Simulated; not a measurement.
# CaSb2 (P2_1/m): settings compared

Aim: see how the results for CaSb2 move with the level of theory and the settings. Levels: revPBE, BLYP, PBE, RPBE. Tasks: relaxation of cell and atoms, single point.

Everything below comes from runs of the program. Logs are shortened: lines on timing, memory, paths and dates and some standing lists are left out, and cuts for length are marked.

### Step 1. The structure

It takes space group P2_1/m (No. 11, monoclinic). Conventional cell: a = 4.697 Å, b = 4.271 Å, c = 9.001 Å, α = 90.00°, β = 103.03°, γ = 90.00°. Sb (site symmetry m) is surrounded by 2 Sb at 2.96 Å and 4 Ca at 3.28 Å. Around Sb (site symmetry m) lie 2 Sb at 2.91 Å and 2 Ca at 3.30 to 3.35 Å. Ca (site symmetry m) has 10 Sb at 3.28 to 3.73 Å as nearest neighbours.

The cell is a database's computed one.

### Step 2. Relaxation of cell and atoms, revPBE

Input file input.yaml:

```yaml
crystal:
  lattice:
    - [4.6967320623, 0.0, 0.0]
    - [0.0, 4.27080391, 0.0]
    - [-2.0292980619, 0.0, 8.7693030101]
  atoms:
    - { symbol: Sb, position: [0.9500104, 0.75, 0.38302829] }
    - { symbol: Sb, position: [0.0499896, 0.25, 0.61697171] }
    - { symbol: Sb, position: [0.19960833, 0.75, 0.98052686] }
    - { symbol: Sb, position: [0.80039167, 0.25, 0.01947314] }
    - { symbol: Ca, position: [0.59071235, 0.75, 0.71221754] }
    - { symbol: Ca, position: [0.40928765, 0.25, 0.28778246] }
hamiltonian:
  xc: revpbe
  pseudopotentials: { kind: paw }
kpoints:
  mp_grid: { grid: [6, 6, 3] }
scf:
  occupations: { method: fermi_dirac, width: 0.05 }
output:
  forces: true
  stress: true
relax:
  f_tol: 0.01
  max_steps: 40
  cell: { stress_tol: 0.05 }
```

Potentials or basis: built-in PAW.

Launch:

```console
$ dft run input.yaml --threads 2 --pin off --max-ram 5632MiB --backend cpu --events-out ev --progress --plain --runs-dir out
```

Output:

```text
Warning: RAYON_NUM_THREADS=2 ignored (pool sized by the plan → 2); use --threads N
Engine: dft, x86_64-unknown-linux-gnu
Pseudopotentials: kind: paw
Pseudopotential: Sb, paw, valence charge 15, recommended cutoff 420 eV (normal), Sb.paw
Pseudopotential: Ca, paw, valence charge 10, recommended cutoff 420 eV (normal), Ca.paw
Functional definition: revPBE
  parameter kappa = 1.245
  parameter beta = 0.06672455060314922
  exchange = pbe_x(kappa = kappa, mu = beta*pi^2/3)
  correlation = pbe_c(beta = beta)
Crystal: 6 atoms, lattice volume = 175.902 Å³
Basis set: ecut = 420 eV, 3437 PW (Γ), exchange–correlation on 64×60×128 points (8 copies of the dense FFT grid, shifted against one another)
Bands: 48, of which v1, the nominal top of the filled ones, is band 40 counted from 1 (39 counted from 0)
Symmetry: 4 space group operations
Space group: P21/m (ITA 11), of the structure as read, at distance tolerance 5.6e-5 Å
k-points: 40 of 108
Non-local potential: Sb, projectors of the file, l = 0: 2, l = 1: 2, l = 2: 2, l = 3: 2
Non-local potential: Ca, projectors of the file, l = 0: 3, l = 1: 2, l = 2: 2
PAW form: soft (Blöchl's): semilocal exchange-correlation on the pseudo side does not see the compensation charge
PAW frozen core: Sb, regenerated for the run's functional, and the local potential with it (the file was generated under x = pbe(κ = 0.804, μ = 0.2195149727645171), c = pbe(β = 0.06672455060314922))
PAW frozen core: Ca, regenerated for the run's functional, and the local potential with it (the file was generated under x = pbe(κ = 0.804, μ = 0.2195149727645171), c = pbe(β = 0.06672455060314922))
PAW one-centre angular grid: Sb, 590 points (default); XC on 64 Gauss nodes
PAW one-centre angular grid: Ca, 110 points (default); XC on 64 Gauss nodes
Initial density: superposition of atomic densities (neutral atoms: chi_scale 0, normalization atom), corrected by the library's trained network
Initial wavefunctions: pseudopotential atomic-orbital guess
Functional: x = revpbe(κ = 1.245, μ = 0.2195149727645171), c = pbe(β = 0.06672455060314922)
SCF iter   1: F=—  HF=-29606.246296 eV  |F-HF|=—  |Δ(HF+E_count)|=         —  Δρ=2.20e-3  dr2=8.46e-3  ethr=1.77e-3  ⟨swp⟩=11.9  Hψ=9675  notcnv=0  defer=3
preconditioner: auto → Kerker (q_TF=auto, 2.393 Å⁻¹)  [metal: Δε(μ)=0.060 eV  Ē_g=6.901 eV  σ=0.050 eV  W_gap=0.28  n_scr=44 (ndim 8)  ℏωp=13.7 eV  f_vac=0.000  D(μ)=0.97/eV (n_scr^D=2)]
SCF iter   2: F=—  HF=-29606.248529 eV  |F-HF|=—  |Δ(HF+E_count)|=   2.23e-3  Δρ=1.31e-3  dr2=2.99e-3  ethr=1.06e-5  ⟨swp⟩=3.2  Hψ=4260  notcnv=0  defer=19
SCF iter   3: F=—  HF=-29606.249087 eV  |F-HF|=—  |Δ(HF+E_count)|=   5.58e-4  Δρ=3.35e-4  dr2=3.89e-4  ethr=3.74e-6  ⟨swp⟩=2.0  Hψ=2232  notcnv=0  defer=19
SCF iter   4: F=—  HF=-29606.249079 eV  |F-HF|=—  |Δ(HF+E_count)|=   7.58e-6  Δρ=1.25e-4  dr2=5.10e-5  ethr=4.87e-7  ⟨swp⟩=2.0  Hψ=2323  notcnv=0  defer=19
SCF iter   5: F=—  HF=-29606.249087 eV  |F-HF|=—  |Δ(HF+E_count)|=   7.27e-6  Δρ=3.04e-5  dr2=4.81e-6  ethr=6.37e-8  ⟨swp⟩=2.0  Hψ=2277  notcnv=0  defer=19
SCF iter   6: F=—  HF=-29606.249087 eV  |F-HF|=—  |Δ(HF+E_count)|=   1.25e-7  Δρ=1.24e-5  dr2=1.20e-6  ethr=6.01e-9  ⟨swp⟩=2.9  Hψ=3346  notcnv=0  defer=19
[... 90 lines left out ...]
preconditioner: auto → Kerker (q_TF=auto, 2.386 Å⁻¹)  [metal: Δε(μ)=0.083 eV  Ē_g=6.795 eV  σ=0.050 eV  W_gap=0.39  n_scr=44 (ndim 8)  ℏωp=13.6 eV  f_vac=0.000  D(μ)=1.02/eV (n_scr^D=2)]
SCF iter   2: F=—  HF=-29606.287973 eV  |F-HF|=—  |Δ(HF+E_count)|=   1.31e-5  Δρ=1.08e-5  dr2=2.28e-8  ethr=1.35e-10  ⟨swp⟩=3.0  Hψ=4113  notcnv=0
SCF iter   3: F=—  HF=-29606.287973 eV  |F-HF|=—  |Δ(HF+E_count)|=   1.94e-7  Δρ=2.21e-6  dr2=1.30e-9  ethr=2.85e-11  ⟨swp⟩=2.0  Hψ=3523  notcnv=0
SCF iter   4: F=—  HF=-29606.287973 eV  |F-HF|=—  |Δ(HF+E_count)|=   6.60e-9  Δρ=2.47e-7  dr2=8.23e-11  ethr=1.63e-12  ⟨swp⟩=2.0  Hψ=3529  notcnv=0
SCF iter   5: F=-29606.287973 eV  HF=-29606.287973 eV  |F-HF|=3.64e-12  |Δ(HF+E_count)|=    0.00e0  Δρ=5.08e-8  dr2=5.51e-12  ethr=1.00e-12  ⟨swp⟩=4.9  Hψ=5882  notcnv=0
SCF 8 converged in 5 iterations: F = -29606.287973 eV  dr2 = 5.51e-12
relax step   8: F+E_penalty+E_count = -29606.28797325 eV  Δ(F+E_penalty+E_count) = -4.585e-4 eV  max|allowed force component| = 6.651e-3 eV/Å  Δτ_max = 0.0000 Å  P = -0.003 GPa  Ω = 179.029 Å³  stress off target by 1.95e-2 GPa  SCF on the basis re-selected at this cell (its energy is not comparable with the rows above)  (5 SCF iters)
basis re-selected at this cell: Δ(F+E_penalty+E_count) = -4.585e-4 eV, ΔP = -0.002 GPa vs the last step (what re-selecting the basis moved, of the pressure what is left beyond the Pulay correction that the steps carried, after the strain that the cell walked since its last selection, with what the two solves' SCF thresholds leave and, on support functions, any second-order correction that the steps lacked; it is no measure of the basis error at this ecutwfc). This SCF's stress stands 1.95e-2 GPa from its target on what of the cell is left free (relax.cell.stress_tol is 5.00e-2 GPa) and its largest allowed force component is 6.65e-3 eV/Å (relax.f_tol is 1.00e-2 eV/Å): within both
SCF converged after 5 iterations
Free energy (F): -29606.287973 eV
Harris-Foulkes:  -29606.287973 eV  (|F-HF|=3.64e-12)
Internal energy: -29606.278701 eV  (E = F + TS)
E sigma→0 (E₀):  -29606.283337 eV
Entropy (-TS):   -0.009273 eV (-1.545 meV/atom)
Fermi energy:    9.363119 eV
--- Per-component energies (eV) ---
  E_band       = -960.915267
  E_kinetic    = 1382.465279
  E_local      = -7944.378580  (includes V_loc(G=0)·N_el)
  E_nonlocal   = 1573.200998
  E_hartree    = 3431.420892
  E_xc         = -829.687143
  E_vxc        = -727.297148  (∫ρ·V_xc dr)
  E_paw        = -20049.726707  (= ΣΔE_a)
  E_vpaw       = -2107.747640  (= ΣTr[D̂ρ^β])
  E_aug_tail   = -0.000019  (compensation charges beyond the density's cutoff)
  E_ewald      = -7169.470958
  E_core_change = -0.102462  (= ΣΔE_core)
  E_smearing   = -0.009273  (= −TS)
  E_closure    = 0.000000  (closes the sum)
  Σ components = -29606.287973   (vs F -29606.287973, Δ=0.00e0)
--- Forces (eV/Å), atoms counted from 1 ---
  atom   1  Sb    -0.00060618     0.00000000     0.00467181
  atom   2  Sb     0.00060618     0.00000000    -0.00467181
  atom   3  Sb    -0.00134641     0.00000000    -0.00665054
  atom   4  Sb     0.00134641     0.00000000     0.00665054
  atom   5  Ca    -0.00403548     0.00000000    -0.00288600
  atom   6  Ca     0.00403548     0.00000000     0.00288600
  max |Σ_I F_I| component: 1.30e-18 eV/Å
--- Stress (GPa, compression-positive) ---
        0.011654       0.000000      -0.012691
        0.000000      -0.007580       0.000000
       -0.012691       0.000000      -0.014372
  P = ⅓ Tr σ = -0.0034 GPa (-0.034 kbar)
--- Relaxed structure (7 steps of the walk, 6 accepted, 1 SCFs on fresh bases) ---
  F+E_penalty+E_count = -29606.28797325 eV   max|allowed force component| = 6.651e-3 eV/Å   (the final SCF, on the basis selected at the relaxed cell)
  cell:  # Å, volume = 179.0288 Å³
    - [4.729480563610532, 1.4330582201590026e-17, -0.04302613644205536]
    - [1.3030998082772428e-17, 4.317303822903941, 1.0491776996093919e-19]
    - [-2.123781990761075, -5.976327636653607e-18, 8.78724633471165]
  atoms:
    - { symbol: Sb, position: [0.9491848827376783, 0.7500000000000001, 0.3810082024764961] }
    - { symbol: Sb, position: [0.05081511726232174, 0.25, 0.6189917975235041] }
    - { symbol: Sb, position: [0.2121875011909475, 0.7500000000000001, 0.9829918289609593] }
    - { symbol: Sb, position: [0.7878124988090527, 0.25, 0.017008171039041023] }
    - { symbol: Ca, position: [0.5922995334711645, 0.7500000000000001, 0.7093101730979489] }
    - { symbol: Ca, position: [0.40770046652883557, 0.25, 0.2906898269020512] }
```

It took 54 s on 2 threads of AMD EPYC 7R43 (Zen 3), shared host; peak memory 0.64 GiB.

What came out:

```
Free energy                            : -29606.2880 eV
Relaxed volume                         : 29.84 Å³/atom
Relaxed cell                           : a = 4.730 Å, b = 4.317 Å, c = 9.040 Å, α = 90.00°, β = 104.11°, γ = 90.00°
Space group after relaxing (to 0.05 Å) : P2_1/m (No. 11)
Energy gained by relaxing              : 6.5 meV/atom
Ionic steps                            : 7
Pressure after relaxing                : 0.0 GPa
Largest force after relaxing           : 0.007 eV/Å
```

Forces in eV/Å, atoms in the order of the input:
```
Sb  -0.001  0.000  0.005
Sb   0.001  0.000 -0.005
Sb  -0.001  0.000 -0.007
Sb   0.001  0.000  0.007
Ca  -0.004  0.000 -0.003
Ca   0.004  0.000  0.003
```

The path:
```csv
step,energy change (eV),largest force (eV/Å),volume (Å³)
1,0.0000,0.3542,175.90
2,-0.0312,0.0803,181.74
3,-0.0373,0.0134,179.90
4,-0.0380,0.0190,179.33
5,-0.0383,0.0055,179.15
6,-0.0384,0.0068,179.03
7,-0.0389,0.0068,179.03
```

Final structure:
```yaml
crystal:
  lattice:
    - [4.72948, 0.00000, -0.04303]
    - [0.00000, 4.31730, 0.00000]
    - [-2.12378, 0.00000, 8.78725]
  atoms:
    - { symbol: Sb, position: [0.94918, 0.75000, 0.38101] }
    - { symbol: Sb, position: [0.05082, 0.25000, 0.61899] }
    - { symbol: Sb, position: [0.21219, 0.75000, 0.98299] }
    - { symbol: Sb, position: [0.78781, 0.25000, 0.01701] }
    - { symbol: Ca, position: [0.59230, 0.75000, 0.70931] }
    - { symbol: Ca, position: [0.40770, 0.25000, 0.29069] }
```

Caveat: the plane-wave basis is chosen anew once the cell has moved, so the energies of steps on either side of that aren't comparable; the PAW data sets come from PBE, with cores solved anew for the run's functional, which leaves a small shift of forces and pressure. Spin-orbit coupling is left out, which matters for the levels of Sb.

### Step 3. Relaxation of cell and atoms, BLYP

input.yaml: that of step 2 with these lines changed.

```diff
@@ -13,3 +13,3 @@
 hamiltonian:
-  xc: revpbe
+  xc: blyp
   pseudopotentials: { kind: paw }
```

Potentials or basis: built-in PAW.

Launch:

```console
$ dft run input.yaml --threads 2 --pin off --max-ram 5632MiB --backend cpu --events-out ev --progress --plain --runs-dir out
```

Run time: 1.8 min. Hardware: 2 threads of AMD EPYC 7R43 (Zen 3), shared host; peak memory 0.68 GiB.

The run converged. Its results:

```yaml
Free_energy: -29653.9314 eV
Relaxed_volume: 31.98 Å³/atom
Relaxed_cell: a = 4.875 Å, b = 4.333 Å, c = 9.507 Å, α = 90.00°, β = 107.18°, γ = 90.00°
Space_group_after_relaxing_to_0.05_Å: P2_1/m (No. 11)
Energy_gained_by_relaxing: 25.6 meV/atom
Ionic_steps: 12
Pressure_after_relaxing: 0.0 GPa
Largest_force_after_relaxing: 0.006 eV/Å
```

Forces on the atoms (eV/Å):
```
Sb  -0.003  0.000 -0.006
Sb   0.003  0.000  0.006
Sb  -0.001  0.000 -0.002
Sb   0.001  0.000  0.002
Ca  -0.006  0.000 -0.002
Ca   0.006  0.000  0.002
```

The path:
| step | energy change (eV) | largest force (eV/Å) | volume (Å³) |
| --- | --- | --- | --- |
| 1 | 0.0000 | 0.3033 | 175.90 |
| 2 | -0.1076 | 0.1431 | 193.11 |
| 3 | -0.1250 | 0.0667 | 189.72 |
| 4 | -0.1263 | 0.0416 | 190.17 |
| 5 | -0.1276 | 0.0206 | 190.03 |
| 6 | -0.1277 | 0.0069 | 190.21 |
| 7 | -0.1280 | 0.0106 | 190.44 |
| 8 | -0.1296 | 0.1122 | 191.85 |
| 9 | -0.1456 | 0.0495 | 192.29 |
| 10 | -0.1508 | 0.0326 | 191.88 |
| 11 | -0.1513 | 0.0066 | 191.86 |
| 12 | -0.1537 | 0.0064 | 191.86 |

Final structure:
```cif
data_structure
_symmetry_space_group_name_H-M 'P 1'
_symmetry_Int_Tables_number 1
_cell_length_a 4.8750
_cell_length_b 4.3328
_cell_length_c 9.5075
_cell_angle_alpha 90.000
_cell_angle_beta 107.183
_cell_angle_gamma 90.000
_cell_volume 191.86
loop_
_atom_site_label
_atom_site_type_symbol
_atom_site_fract_x
_atom_site_fract_y
_atom_site_fract_z
_atom_site_occupancy
Sb1 Sb 0.99217 0.75000 0.38859 1
Sb2 Sb 0.00783 0.25000 0.61141 1
Sb3 Sb 0.18997 0.75000 0.97820 1
Sb4 Sb 0.81003 0.25000 0.02180 1
Ca1 Ca 0.55170 0.75000 0.71853 1
Ca2 Ca 0.44830 0.25000 0.28147 1
```

Caveat: the plane-wave basis is chosen anew once the cell has moved, so the energies of steps on either side of that aren't comparable; the PAW data sets come from PBE, with cores solved anew for the run's functional, which leaves a small shift of forces and pressure.

(Part 1 of 2 ends here.)
